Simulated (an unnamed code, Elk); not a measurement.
# How settings move the results for SnSb

```
Sn Sb
1.0
     0.00000    3.06500    3.06500
     3.06500    0.00000    3.06500
     3.06500    3.06500    0.00000
Sn Sb
1 1
Direct
  0.00000 0.00000 0.00000
  0.50000 0.50000 0.50000
```

Atom numbers follow the list: Sn1, Sb2.

The cell is COD entry 9008724, as deposited and not checked against the literature; nothing was relaxed.

No spin–orbit coupling, which matters for the heavy atoms here.

Sphere radii of the base run: Sn 2.60, Sb 2.60 bohr.

Theory: Elk 11.2.3 with local patches, DFT, PBE, all-electron APW+lo, Dirac cores, scalar-relativistic bands.

Numerical set-up: a Γ-centred 8×8×8 k mesh, Fermi–Dirac smearing of 0.0816 eV, R·Kmax = 8 on the mean sphere radius, lmax = 10, no spin polarisation; the unnamed code's LAPW agrees with Elk's plain run of this crystal in finding no gap (where the two part, Elk's levels and gaps are left out). One setting is then changed at a time.

The energy still moves near the base value, so the base itself isn't converged in absolute energy; differences converge sooner.

```csv
rgkmax,free energy less the base's (meV/atom),Sn1 1s below the Fermi level (eV),charge in the sphere of Sn1 (e),loops,basis size at Γ
8.0 (base),0.0,28991.41,48.083,17,213
4,5161,28989.78,47.976,17,59
6,723,28991.19,48.063,17,97
7,175,28991.36,48.077,17,169
4.5,3375,28990.37,48.001,17,59
5.5,1263,28991.01,48.050,17,91
```

Wall time of the runs with 2 atoms in the input: unnamed code, 20 s. They ran on one thread of Arm Neoverse N1 or Intel Xeon Platinum 8488C (Sapphire Rapids), where recorded. The times give a sense of scale. Some hosts were shared, and the unnamed code was a development build.
